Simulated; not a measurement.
## Symmetry broken, then relaxed in AlGaN₂

Method: DFT r2SCAN, scalar-relativistic, plane waves, PAW. Settings: plane waves to 500 eV, k-mesh 9×9×4 (Γ-centred), Gaussian smearing 0.05 eV. No spin polarisation. Energies are free energies at this smearing, counted from the undisturbed cell; pressure is positive in compression.

The undisturbed cell (relaxed at this level; it needn't be the usual structure):

```
CELL_PARAMETERS angstrom
3.14337 0.00000 0.00000
-1.57168 2.72223 0.00000
0.00000 0.00000 5.09303
ATOMIC_POSITIONS crystal
Al 0.00000 0.00000 0.99931
Ga 0.66667 0.33333 0.49730
N 0.66667 0.33333 0.11220
N 0.00000 0.00000 0.62758
```

The atoms are displaced (Å, in the unstrained cell):

| atom | ux | uy | uz |
| --- | --- | --- | --- |
| Al1 | 0.015 | -0.003 | -0.002 |
| Ga2 | -0.006 | -0.006 | -0.007 |
| N3 | 0.009 | 0.004 | -0.018 |
| N4 | -0.018 | 0.005 | 0.027 |

Cell and atoms are then relaxed.

Task: Does the relaxation return to the undisturbed structure?

Result: Yes (up to a choice of domain or origin): same space group and volume, and an energy 0.0 meV/atom from it. The disturbance itself cost 4.7 meV/atom. The final space group reads P3m1 (tolerance 0.05 Å) and the volume changes by -0.01 %.

Final structure:

```xyz
4
Lattice="3.1435 0.0000 0.0000 -1.5718 2.7224 0.0001 0.0000 0.0001 5.0917" Properties=species:S:1:pos:R:3 pbc="T T T"
Al    0.0000    0.0001    5.0884
Ga    1.5717    0.9075    2.5322
N     1.5718    0.9075    0.5711
N     1.5717    2.7224    3.1954
```

The relaxation, step by step (energy from the first step; small jumps at an unchanged geometry come where the plane waves are selected anew for the new cell):

| step | ΔE (meV/atom) | largest force component (eV/Å) | pressure (GPa) |
| --- | --- | --- | --- |
| 1 | 0.0 | 0.769 | 0.04 |
| 2 | -3.7 | 0.330 | 0.11 |
| 3 | -4.6 | 0.054 | 0.06 |
| 4 | -4.7 | 0.003 | 0.03 |
| 5 | -4.7 | 0.003 | 0.03 |

Frames along the relaxation (Å, eV/Å):

```xyz
4
Lattice="3.143 0.000 0.000 -1.572 2.722 0.000 0.000 0.000 5.093" Properties=species:S:1:pos:R:3:forces:R:3 pbc="T T T" step=1
Al    0.015   -0.003    5.087   -0.139    0.097    0.112
Ga    1.565    0.902    2.526   -0.108    0.137    0.192
N     1.580    0.911    0.553    0.047   -0.101    0.465
N    -0.018    0.005    3.224    0.200   -0.132   -0.769
4
Lattice="3.143 -0.002 -0.001 -1.573 2.722 0.001 -0.001 0.001 5.093" Properties=species:S:1:pos:R:3:forces:R:3 pbc="T T T" step=2
Al    0.003   -0.001    5.084   -0.078    0.068    0.188
Ga    1.571    0.903    2.531   -0.091    0.092    0.022
N     1.572    0.909    0.567    0.056   -0.069    0.121
N    -0.008    0.004    3.208    0.113   -0.091   -0.330
4
Lattice="3.143 0.000 0.000 -1.572 2.722 0.000 0.000 0.000 5.092" Properties=species:S:1:pos:R:3:forces:R:3 pbc="T T T" step=3
Al    0.000   -0.001    5.087   -0.021    0.026    0.044
Ga    1.574    0.906    2.531   -0.034    0.027    0.041
N     1.570    0.908    0.573    0.027   -0.026   -0.054
N     0.000    0.001    3.197    0.028   -0.027   -0.031
4
Lattice="3.144 0.000 0.000 -1.572 2.722 0.000 0.000 0.000 5.092" Properties=species:S:1:pos:R:3:forces:R:3 pbc="T T T" step=4
Al    0.000    0.000    5.088    0.000    0.000    0.001
Ga    1.572    0.907    2.532    0.001    0.000    0.002
N     1.572    0.907    0.571    0.000    0.000   -0.001
N     0.000    0.000    3.195    0.000    0.000   -0.003
4
Lattice="3.144 0.000 0.000 -1.572 2.722 0.000 0.000 0.000 5.092" Properties=species:S:1:pos:R:3:forces:R:3 pbc="T T T" step=5
Al    0.000    0.000    5.088    0.000    0.000    0.001
Ga    1.572    0.907    2.532    0.000    0.000    0.003
N     1.572    0.907    0.571    0.000    0.000   -0.001
N     0.000    0.000    3.195    0.000    0.000   -0.003
```

Wall-clock times with 4 atoms in the input, where recorded: r2SCAN single point (2 runs), 7.5 to 19 s each; r2SCAN cell relaxation, 2.1 min. They ran on one thread of Intel Xeon Platinum 8488C (Sapphire Rapids). Launch command: `dft run input.yaml --threads 1 --pin off --max-ram 2560MiB --backend cpu --events-out ev --progress --plain --runs-dir out`. The times give a sense of scale, and aren't a controlled comparison. The hosts were shared, so the times are rough. The program was a development build.
